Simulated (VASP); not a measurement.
HfO2: relaxation of cell and atoms with PBE

The system is HfO2.

```
Hf O
1.0
     5.11800    0.00000    0.00000
     0.00000    5.18570    0.00000
    -0.85866    0.00000    5.21387
Hf O
4 8
Direct
  0.27550 0.03970 0.20800
  0.72450 0.53970 0.29200
  0.72450 0.96030 0.79200
  0.27550 0.46030 0.70800
  0.44870 0.75810 0.48010
  0.55130 0.25810 0.01990
  0.55130 0.24190 0.51990
  0.44870 0.74190 0.98010
  0.07420 0.33160 0.34670
  0.92580 0.83160 0.15330
  0.92580 0.66840 0.65330
  0.07420 0.16840 0.84670
```

| Item | Value |
| --- | --- |
| Program | VASP 6.6.1 |
| Task | relaxation of cell and atoms |
| Functional | PBE |
| Potentials or basis | VASP PAW PBE potentials, release 64 (Hf_pv, O) |
| Cutoff | 520 eV |
| k mesh | 5 × 5 × 5 |
| Occupations | gaussian, width 0.1 eV |
| Spin | no spin polarisation |
| Further INCAR settings | ALGO = Normal; EDIFF = 1e-06; IBRION = 2; EDIFFG = -0.01; NSW = 90; ISIF = 3 |

```yaml
Relaxed_volume: 11.67 Å³/atom
Relaxed_cell: a = 5.141 Å, b = 5.191 Å, c = 5.325 Å, α = 90.00°, β = 99.69°, γ = 90.00°
Space_group_after_relaxing_to_0.05_Å: P2_1/c (No. 14)
Energy_gained_by_relaxing: 3.4 meV/atom
Ionic_steps: 25
Pressure_after_relaxing: -0.1 GPa
Largest_force_after_relaxing: 0.006 eV/Å
Band_gap_on_the_k_mesh: 4.08 eV, indirect (least direct gap 4.16 eV)
```

Forces in eV/Å, atoms in the order of the input:
```
Hf   0.004  0.000 -0.001
Hf  -0.004  0.000  0.001
Hf  -0.004  0.000  0.001
Hf   0.004  0.000 -0.001
O   -0.001 -0.002  0.004
O    0.001 -0.002 -0.004
O    0.001  0.002 -0.004
O   -0.001  0.002  0.004
O   -0.005  0.003  0.002
O    0.005  0.003 -0.002
O    0.005 -0.003 -0.002
O   -0.005 -0.003  0.002
```

The path:
| step | energy change (eV) | largest force (eV/Å) | pressure (GPa) | volume (Å³) |
| --- | --- | --- | --- | --- |
| 1 | 0.0000 | 0.4578 | 2.66 | 138.38 |
| 2 | 0.0080 | 0.4388 | -4.30 | 142.25 |
| 3 | -0.0267 | 0.1947 | -0.70 | 140.16 |
| 4 | -0.0356 | 0.1007 | 0.00 | 139.81 |
| 5 | -0.0357 | 0.1054 | 0.05 | 139.79 |
| 6 | -0.0382 | 0.0434 | 0.07 | 139.78 |
| 7 | -0.0388 | 0.0547 | 0.08 | 139.77 |
| 8 | -0.0392 | 0.0410 | -0.01 | 139.89 |
| 9 | -0.0393 | 0.0195 | 0.01 | 139.86 |
| 10 | -0.0394 | 0.0133 | -0.06 | 139.91 |
| 11 | -0.0394 | 0.0143 | -0.07 | 139.92 |
| 12 | -0.0395 | 0.0135 | 0.08 | 139.85 |
| 13 | -0.0395 | 0.0139 | 0.10 | 139.84 |
| 14 | -0.0396 | 0.0136 | 0.05 | 139.88 |
| 15 | -0.0397 | 0.0166 | -0.07 | 139.98 |
| 16 | -0.0397 | 0.0161 | -0.05 | 139.97 |
| 17 | -0.0398 | 0.0213 | 0.01 | 139.96 |
| 18 | -0.0398 | 0.0362 | 0.14 | 139.95 |
| 19 | -0.0399 | 0.0267 | 0.06 | 139.96 |
| 20 | -0.0400 | 0.0222 | 0.02 | 139.99 |
| 21 | -0.0400 | 0.0185 | -0.07 | 140.05 |
| 22 | -0.0401 | 0.0149 | -0.01 | 140.02 |
| 23 | -0.0402 | 0.0156 | 0.05 | 140.00 |
| 24 | -0.0402 | 0.0103 | 0.00 | 140.03 |
| 25 | -0.0403 | 0.0061 | -0.07 | 140.07 |

Final structure:
```cif
data_structure
_symmetry_space_group_name_H-M 'P 1'
_symmetry_Int_Tables_number 1
_cell_length_a 5.1407
_cell_length_b 5.1909
_cell_length_c 5.3250
_cell_angle_alpha 90.000
_cell_angle_beta 99.687
_cell_angle_gamma 90.000
_cell_volume 140.07
loop_
_atom_site_label
_atom_site_type_symbol
_atom_site_fract_x
_atom_site_fract_y
_atom_site_fract_z
_atom_site_occupancy
Hf1 Hf 0.27584 0.04270 0.20792 1
Hf2 Hf 0.72416 0.54270 0.29208 1
Hf3 Hf 0.72416 0.95730 0.79208 1
Hf4 Hf 0.27584 0.45730 0.70792 1
O1 O 0.44901 0.75728 0.47727 1
O2 O 0.55099 0.25728 0.02273 1
O3 O 0.55099 0.24272 0.52273 1
O4 O 0.44901 0.74272 0.97727 1
O5 O 0.06745 0.32918 0.34782 1
O6 O 0.93255 0.82918 0.15218 1
O7 O 0.93255 0.67082 0.65218 1
O8 O 0.06745 0.17082 0.84782 1
```

Levels at points of the mesh, in eV from the valence-band top:
```tsv
k point	band 41	band 42	band 43	band 44	band 45	band 46	band 47	band 48
(0.00, 0.00, 0.00)	-0.59	-0.55	-0.23	0.00	4.52	5.00	5.11	5.46
```

It took 5.6 min on 4 MPI ranks on Intel(R) Xeon(R) 6975P-C (Granite Rapids) (shared host), peak memory 0.39 GiB a rank.

Caveat: spin-orbit coupling is left out, which moves the levels of the heavy elements; an odd mesh through Γ misses points on the zone boundary, where band edges often lie. Expect the measured gap to be larger: semilocal functionals such as PBE lack the derivative discontinuity.
